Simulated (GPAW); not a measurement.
# InP (F-43m) in GPAW: notebook

The runs below take InP through equation of state, with PW91, PBE, vdW-DF2, r2SCAN.

All numbers are computed with GPAW 26.7.0; they aren't measurements. Logs are shortened: lines on timing, memory, paths and dates and some standing lists are left out, and cuts for length are marked. The log counts tension as positive stress, the text compression.

**The experiment to reproduce.**

A printed reference work, data compilation reports, for a bulk crystal of InP: bulk modulus 71 GPa.

The runs below are set against these values where they give the same quantity.

## (1) The crystal as given

The structure is cubic, space group F-43m (No. 216). Conventional cell: a = 5.861 Å, b = 5.861 Å, c = 5.861 Å, α = 90.00°, β = 90.00°, γ = 90.00°. In (site symmetry -43m) has 4 P at 2.54 Å as nearest neighbours. P (site symmetry -43m) is surrounded by 4 In at 2.54 Å.

## (2) Equation of state, PW91

run.py

```python
from ase.eos import EquationOfState
from ase.io import Trajectory, read
from ase.units import GPa
from gpaw import GPAW, PW, setup_paths

setup_paths.insert(0, '.')

atoms = read('POSCAR')

traj = Trajectory('eos.traj', 'w')
volumes, energies = [], []
for x in [0.94, 0.96, 0.98, 1.0, 1.02, 1.04, 1.06]:
    a = atoms.copy()
    a.set_cell(atoms.cell * x**(1 / 3), scale_atoms=True)
    calc = GPAW(mode=PW(600),
                xc='GGA_X_PW91+GGA_C_PW91',
                kpts={'size': (6, 6, 6), 'gamma': True},
                occupations={'name': 'fermi-dirac', 'width': 0.05},
                nbands=18,
                convergence={'density': 1e-05, 'energy': 1e-05},
                maxiter=150,
                txt=f'eos-{x:.2f}.txt')
    a.calc = calc
    energies.append(a.get_potential_energy(force_consistent=True))
    volumes.append(a.get_volume())
    p = -a.get_stress()[:3].mean() / GPa
    calc.write(f'eos-{x:.2f}.gpw')
    traj.write(a)
    print(f'{x:.2f} {volumes[-1]:10.4f} A^3 {energies[-1]:14.6f} eV {p:9.3f} GPa', flush=True)

v0, e0, B = EquationOfState(volumes, energies, eos='birchmurnaghan').fit()
print(f'V0 = {v0:.4f} A^3, E0 = {e0:.6f} eV, B0 = {B / GPa:.2f} GPa')
```

POSCAR

```
InP
1.0
    0.0000000000      2.9305000000      2.9305000000
    2.9305000000      0.0000000000      2.9305000000
    2.9305000000      2.9305000000      0.0000000000
In P
1 1
Direct
    0.0000000000      0.0000000000      0.0000000000
    0.7500000000      0.7500000000      0.7500000000
```

Potentials or basis: PAW data sets generated in the run's folder for this functional, pw.

Launch:

```
$ gpaw-setup -f GGA_X_PW91+GGA_C_PW91 In P
$ OMP_NUM_THREADS=1 python run.py
```

Log:

```text
__  _  _
 | _ |_)|_||  |
 |__||  | ||/\| - 26.7.0

Input parameters:
  mode=PW(ecut=600.0),
  convergence={'density': 1e-05, 'energy': 1e-05},
  kpts=MonkhorstPack(size=(6, 6, 6), gamma=True),
  maxiter=150,
  nbands=18,
  occupations=Occupations(name='fermi-dirac', width=0.05),
  xc=XC(name='GGA_X_PW91+GGA_C_PW91')

Diagonalizing LCAO Hamiltonian
Converting LCAO to pw mode

                    P

       In

Atoms  # Å, Bohr magnetons
|   | symbol |        x |        y |        z |    initial magnetic moments |
|---|--------|----------|----------|----------|-----------------------------|
| 0 |     In | 0.000000 | 0.000000 | 0.000000 | ( 0.0000,  0.0000,  0.0000) |
| 1 |      P | 4.336341 | 4.336341 | 4.336341 | ( 0.0000,  0.0000,  0.0000) |

Unit cell  # Å
| periodic |        x |        y |        z |  lengths |    angles |
|----------|----------|----------|----------|----------|-----------|
|      yes | 0.000000 | 2.890894 | 2.890894 | 4.088341 | 60.000000 |
|      yes | 2.890894 | 0.000000 | 2.890894 | 4.088341 | 60.000000 |
|      yes | 2.890894 | 2.890894 | 0.000000 | 4.088341 | 60.000000 |

Number of symmetries: 24
Symmetry operations  # r_c * U_cc + t_c -> r_c
|    | kind |            matrix            |
|----|------|------------------------------|
|  0 |  E   |  1, 0, 0,  0, 1, 0,  0, 0, 1 |
|  1 |  σ   |  1, 0, 0,  0, 0, 1,  0, 1, 0 |
|  2 |  σ   |  1, 0,-1,  0, 1,-1,  0, 0,-1 |
|  3 |  C3  |  1, 0,-1,  0, 0,-1,  0, 1,-1 |
|  4 |  C3  |  1,-1, 0,  0,-1, 1,  0,-1, 0 |
|  5 |  σ   |  1,-1, 0,  0,-1, 0,  0,-1, 1 |
|  6 |  σ   |  0, 1, 0,  1, 0, 0,  0, 0, 1 |
|  7 |  C3  |  0, 1, 0,  0, 0, 1,  1, 0, 0 |
|  8 |  C2  |  0, 1,-1,  1, 0,-1,  0, 0,-1 |
|  9 |  S4  |  0, 1,-1,  0, 0,-1,  1, 0,-1 |
| 10 |  C3  |  0, 0, 1,  1, 0, 0,  0, 1, 0 |
| 11 |  σ   |  0, 0, 1,  0, 1, 0,  1, 0, 0 |
| 12 |  S4  |  0, 0,-1,  1, 0,-1,  0, 1,-1 |
| 13 |  C3  |  0, 0,-1,  0, 1,-1,  1, 0,-1 |
| 14 |  S4  |  0,-1, 1,  1,-1, 0,  0,-1, 0 |
| 15 |  C2  |  0,-1, 1,  0,-1, 0,  1,-1, 0 |
| 16 |  C3  |  0,-1, 0,  1,-1, 0,  0,-1, 1 |
| 17 |  S4  |  0,-1, 0,  0,-1, 1,  1,-1, 0 |
| 18 |  S4  | -1, 1, 0, -1, 0, 1, -1, 0, 0 |
| 19 |  C3  | -1, 1, 0, -1, 0, 0, -1, 0, 1 |
| 20 |  C3  | -1, 0, 1, -1, 1, 0, -1, 0, 0 |
| 21 |  S4  | -1, 0, 1, -1, 0, 0, -1, 1, 0 |
| 22 |  σ   | -1, 0, 0, -1, 1, 0, -1, 0, 1 |
| 23 |  C2  | -1, 0, 0, -1, 0, 1, -1, 1, 0 |

BZ-sampling:
  Number of BZ points: 216
  Number of IBZ points: 16

  Monkhorst-Pack size: [6, 6, 6]
  Monkhorst-Pack shift: [0.08333333333333333, 0.08333333333333333, 0.08333333333333333]

K-points  # in reciprocal-cell coordinates
|     |                                coordinates |     weight |
|-----|--------------------------------------------|------------|
|   0 | (  0.00000000,   0.00000000,   0.00000000) | 0.00462963 |
|   1 | (  0.16666667,   0.16666667,   0.00000000) | 0.02777778 |
|   2 | (  0.16666667,   0.16666667,   0.16666667) | 0.03703704 |
|   3 | (  0.33333333,   0.16666667,   0.16666667) | 0.05555556 |
|   4 | (  0.33333333,   0.33333333,  -0.33333333) | 0.05555556 |
|   5 | (  0.33333333,   0.33333333,   0.00000000) | 0.02777778 |
|   6 | (  0.33333333,   0.33333333,   0.16666667) | 0.11111111 |
|   7 | (  0.33333333,   0.33333333,   0.33333333) | 0.03703704 |
|   8 | (  0.50000000,   0.33333333,  -0.33333333) | 0.11111111 |
|   9 | (  0.50000000,   0.33333333,  -0.16666667) | 0.05555556 |
| ... |                                            |            |
|  15 | (  0.50000000,   0.50000000,   0.50000000) | 0.01851852 |

Plane wave coefficients: 1639
Cutoff: 600.0 eV

Spin-components: 1 (collinear spins)
Bands:           18
Projectors:      11
Spin-degeneracy: 2
Datatype:        complex128

Parallelization:
  kpt:    1
  domain: 1
  band:   1

Density:
  Valence electrons: 18.0
  Components: 1
  Grid points: [24 24 24]
  Charge: 0.0  # |e|

Potential:
  Grid points: [24 24 24]

species:
  In:
    name:    Indium
    Z:       49.0
    valence: 13
    core:    36
    charge:  0.0  # [|e|]
    compensation charges:
      type: gauss
      rc: 0.36  # [Å]
      lmax: 2
    cutoffs:
      filter: 2.09  # [Å]
      core: 2.48  # [Å]
    projectors
    | kind |    occ | energy [eV] | rcut [Å] |
    |------|--------|-------------|----------|
    |   5s |  2.000 |      -8.278 |    1.185 |
    |   5p |  1.000 |      -2.560 |    1.244 |
    |   4d | 10.000 |     -18.672 |    1.148 |
    |    s |        |      18.933 |    1.185 |
    |    p |        |      24.651 |    1.244 |
    |    d |        |       8.540 |    1.148 |

    Using partial waves for In as LCAO basis

  P:
    name:    Phosphorus
    Z:       15.0
    valence: 5
    core:    10
    charge:  0.0  # [|e|]
    compensation charges:
      type: gauss
      rc: 0.30  # [Å]
      lmax: 2
    cutoffs:
      filter: 1.69  # [Å]
      core: 1.81  # [Å]
    projectors
    | kind |    occ | energy [eV] | rcut [Å] |
    |------|--------|-------------|----------|
    |   3s |  2.000 |     -14.015 |    0.953 |
    |   3p |  3.000 |      -5.547 |    0.953 |
    |    s |        |      13.197 |    0.953 |
    |    p |        |      21.664 |    0.953 |
    |    d |        |       0.000 |    0.953 |

    Using partial waves for P as LCAO basis

Reference energy: -169306.308569  # eV

eigensolver:
  PPCG
  Converge bands: occupied
  niter=2

density mixing:
  MSR1-Mixer
  Pratt-step length: 0.05
  Maximum mixing coefficient: 0.75
  Old densities: 10
  SVD Regularization: 0.005
  Good broyden scale: 1.0
  Trust region scale: 1.0
  Backstep threshold: 4.0
  History deletion threshold: 6.0
  Fourier metric: weight=20.0, sigma=0.015

occupation numbers:
  Fermi-Dirac:
    width: 0.0500  # eV

poisson solver:
  ecut: 4800.0  # eV

xc functional:
  name: GGA_X_PW91+GGA_C_PW91 with 2 nearest neighbor stencil

convergence criteria:
- Maximum integral of absolute [dens]ity change: 1e-05 electrons / valence electron
- Maximum [total energy] change in last 3 cyles: 1e-05 eV / valence electron
- Maximum integral of absolute [eigenst]ate change: 4e-08 eV^2 / valence electron
maximum number of iterations: 150

SCF iterations
|iter     | |      energy | eigst |  dens |
|---------|-|-------------|-------|-------|
|iter:   1| |   -8.948329 | -0.25 |       |
|iter:   2| |   -8.869507 | -2.20 | -1.11 |
|iter:   3| |   -8.572891 | -1.75 | -1.16 |
|iter:   4| |   -8.572223 | -3.18 | -1.75 |
|iter:   5| |   -8.572270 | -3.95 | -2.24 |
|iter:   6| |   -8.572310c| -5.40 | -3.03 |
|iter:   7| |   -8.572314c| -6.47 | -3.58 |
|iter:   8| |   -8.572314c| -8.05c| -4.61 |
|iter:   9| |   -8.572314c| -8.38c| -5.37c|

Converged in 9 steps
Energy contributions relative to reference atoms: (reference = -169306.308569)

Energy contributions:
  Kinetic:          25.799430
  Coulomb:         -23.183473
  Zero:              0.115754
  External:          0.000000
  Xc:              -11.304024
  Entropy:          -0.000002
  Spinorbit:         0.000000
  ----------------------------
  Free energy:      -8.572316
  Extrapolated:     -8.572314

dipole moment: (-16.634080, -16.634080, -16.634080)  # |e|*Ang

Fermi level: 5.787
Eigenvalues  # (at kpt = [0.000, 0.000, 0.000])
| band index |      eig [eV] | occ [0-2] |
|------------|---------------|-----------|
|          0 |        -8.898 |     2.000 |
|          1 |        -8.898 |     2.000 |
|          2 |        -8.898 |     2.000 |
|          3 |        -8.722 |     2.000 |
|          4 |        -8.722 |     2.000 |
|          5 |        -6.498 |     2.000 |
[... 10 lines left out ...]
|         16 |        16.613 |     0.000 |
|         17 |        16.613 |     0.000 |

Gap: 0.880 eV
Transition (v -> c):
  (s=0, k=0, n=8, [0.00, 0.00, 0.00]) -> (s=0, k=0, n=9, [0.00, 0.00, 0.00])
No difference between direct/indirect transitions

Stress tensor  # eV/Ang^3
|         x |         y |         z |
|-----------|-----------|-----------|
| -0.038741 | -0.000000 |  0.000000 |
| -0.000000 | -0.038741 |  0.000000 |
|  0.000000 |  0.000000 | -0.038741 |

# Writing to eos-0.96.gpw (mode='')
```

Run time: 26 s. Hardware: 1 thread of AMD EPYC 9R45 (Zen 5), shared host; peak memory 0.23 GiB.

Results:

| Quantity | Value |
| --- | --- |
| Equilibrium volume | 26.29 Å³/atom |
| Bulk modulus | 61 GPa |
| Pressure derivative of the bulk modulus | 4.6 |

Energy against volume, from the lowest point:
```csv
volume (Å³/atom),energy (meV/atom)
23.657,60.97
24.160,38.34
24.663,21.48
25.167,9.81
25.670,2.83
26.173,0.00
26.677,0.91
```

## (3) Equation of state, PBE

run.py

```python
from ase.eos import EquationOfState
from ase.io import Trajectory, read
from ase.units import GPa
from gpaw import GPAW

atoms = read('POSCAR')

traj = Trajectory('eos.traj', 'w')
volumes, energies = [], []
for x in [0.94, 0.96, 0.98, 1.0, 1.02, 1.04, 1.06]:
    a = atoms.copy()
    a.set_cell(atoms.cell * x**(1 / 3), scale_atoms=True)
    calc = GPAW(mode='lcao',
                h=0.18,
                basis='dz(dzp)',
                xc='PBE',
                kpts={'size': (6, 6, 6), 'gamma': True},
                occupations={'name': 'fermi-dirac', 'width': 0.05},
                convergence={'density': 1e-05, 'energy': 1e-05},
                maxiter=150,
                txt=f'eos-{x:.2f}.txt')
    a.calc = calc
    energies.append(a.get_potential_energy(force_consistent=True))
    volumes.append(a.get_volume())
    calc.write(f'eos-{x:.2f}.gpw')
    traj.write(a)
    print(f'{x:.2f} {volumes[-1]:10.4f} A^3 {energies[-1]:14.6f} eV', flush=True)

v0, e0, B = EquationOfState(volumes, energies, eos='birchmurnaghan').fit()
print(f'V0 = {v0:.4f} A^3, E0 = {e0:.6f} eV, B0 = {B / GPa:.2f} GPa')
```

POSCAR is that of step 2.

Potentials or basis: GPAW PAW data sets (gpaw-data 1.2.1), lcao:dz(dzp).

Launch:

```
$ OMP_NUM_THREADS=1 python run.py
```

Log:

```text
__  _  _
 | _ |_)|_||  |
 |__||  | ||/\| - 26.7.0

Input parameters:
  mode=LCAO(),
  basis={'default': 'dz(dzp)'},
  convergence={'density': 1e-05, 'energy': 1e-05},
  h=0.18,
  kpts=MonkhorstPack(size=(6, 6, 6), gamma=True),
  maxiter=150,
  occupations=Occupations(name='fermi-dirac', width=0.05),
  xc=XC(name='PBE')

                    P

       In

Atoms  # Å, Bohr magnetons
|   | symbol |        x |        y |        z |    initial magnetic moments |
|---|--------|----------|----------|----------|-----------------------------|
| 0 |     In | 0.000000 | 0.000000 | 0.000000 | ( 0.0000,  0.0000,  0.0000) |
| 1 |      P | 4.336341 | 4.336341 | 4.336341 | ( 0.0000,  0.0000,  0.0000) |

Unit cell  # Å
| periodic |        x |        y |        z |  lengths |    angles |
|----------|----------|----------|----------|----------|-----------|
|      yes | 0.000000 | 2.890894 | 2.890894 | 4.088341 | 60.000000 |
|      yes | 2.890894 | 0.000000 | 2.890894 | 4.088341 | 60.000000 |
|      yes | 2.890894 | 2.890894 | 0.000000 | 4.088341 | 60.000000 |

Number of symmetries: 24
Symmetry operations  # r_c * U_cc + t_c -> r_c
|    | kind |            matrix            |
|----|------|------------------------------|
|  0 |  E   |  1, 0, 0,  0, 1, 0,  0, 0, 1 |
|  1 |  σ   |  1, 0, 0,  0, 0, 1,  0, 1, 0 |
|  2 |  σ   |  1, 0,-1,  0, 1,-1,  0, 0,-1 |
|  3 |  C3  |  1, 0,-1,  0, 0,-1,  0, 1,-1 |
|  4 |  C3  |  1,-1, 0,  0,-1, 1,  0,-1, 0 |
[... 334 lines left out ...]
  Trust region scale: 1.0
  Backstep threshold: 4.0
  History deletion threshold: 6.0
  Fourier metric: weight=20.0, sigma=0.015

occupation numbers:
  Fermi-Dirac:
    width: 0.0500  # eV

FastPoissonSolver using
    Stencil: 12*3+1=37 point O(h^6) finite-difference Laplacian
    FFT axes: [np.int64(0), np.int64(1), np.int64(2)]
    FST axes: []

xc functional:
  name: PBE with 2 nearest neighbor stencil
interpolation: tri-quintic # 5. degree polynomial

convergence criteria:
- Maximum integral of absolute [dens]ity change: 1e-05 electrons / valence electron
- Maximum [total energy] change in last 3 cyles: 1e-05 eV / valence electron
- Maximum integral of absolute [eigenst]ate change: 4e-08 eV^2 / valence electron
maximum number of iterations: 150

SCF iterations
|iter     | |      energy | eigst |  dens |
|---------|-|-------------|-------|-------|
|iter:   1| |   -7.738614 |      c|       |
|iter:   2| |   -7.692148 |      c| -1.25 |
|iter:   3| |   -7.530455 |      c| -1.29 |
|iter:   4| |   -7.531514 |      c| -1.91 |
|iter:   5| |   -7.531617 |      c| -2.33 |
|iter:   6| |   -7.531618c|      c| -3.78 |
|iter:   7| |   -7.531618c|      c| -4.23 |
|iter:   8| |   -7.531618c|      c| -5.40c|

Converged in 8 steps
Energy contributions relative to reference atoms: (reference = -169278.333319)

Energy contributions:
  Kinetic:          30.206090
  Coulomb:         -26.219329
  Zero:              0.102678
  External:          0.000000
  Xc:              -11.621056
  Entropy:          -0.000001
  Spinorbit:         0.000000
  ----------------------------
  Free energy:      -7.531618
  Extrapolated:     -7.531618

dipole moment: (-16.481791, -16.481791, -16.481791)  # |e|*Ang

Fermi level: 5.912
Eigenvalues  # (at kpt = [0.000, 0.000, 0.000])
| band index |      eig [eV] | occ [0-2] |
|------------|---------------|-----------|
|          0 |        -8.753 |     2.000 |
|          1 |        -8.753 |     2.000 |
|          2 |        -8.751 |     2.000 |
|          3 |        -8.512 |     2.000 |
|          4 |        -8.512 |     2.000 |
|          5 |        -6.449 |     2.000 |
|          6 |         5.397 |     2.000 |
|          7 |         5.397 |     2.000 |
|          8 |         5.397 |     2.000 |
|          9 |         6.371 |     0.000 |
|         10 |        10.349 |     0.000 |
|         11 |        10.350 |     0.000 |
|         12 |        10.350 |     0.000 |

Gap: 0.974 eV
Transition (v -> c):
  (s=0, k=0, n=8, [0.00, 0.00, 0.00]) -> (s=0, k=0, n=9, [0.00, 0.00, 0.00])
No difference between direct/indirect transitions
# Writing to eos-0.96.gpw (mode='')
```

stdout:

```text
0.94    47.3133 A^3      -7.476829 eV
0.96    48.3199 A^3      -7.531618 eV
0.98    49.3266 A^3      -7.573670 eV
1.00    50.3333 A^3      -7.604203 eV
1.02    51.3399 A^3      -7.624817 eV
1.04    52.3466 A^3      -7.636727 eV
1.06    53.3533 A^3      -7.640615 eV
<dir> UserWarning: The minimum volume of your fit is not in your volumes.  You may not have a minimum in your dataset!
  warnings.warn(
V0 = 53.4118 A^3, E0 = -7.640651 eV, B0 = 57.66 GPa
```

Run time: 61 s. Hardware: 1 thread of Intel Xeon 6975P-C (Granite Rapids), shared host; peak memory 0.25 GiB.

These settings aren't checked as converged: the numbers below hold their error.

Results:

```yaml
Equilibrium_volume: "26.71 Å³/atom (rough: see the caveat)"
Bulk_modulus: 58 GPa (rough)
```

Caveat: the minimum lies near or beyond the end of the volumes run; the basis of atomic orbitals isn't converged, which shifts pressures, moduli and gaps.

(Continued in part 2 of 2.)
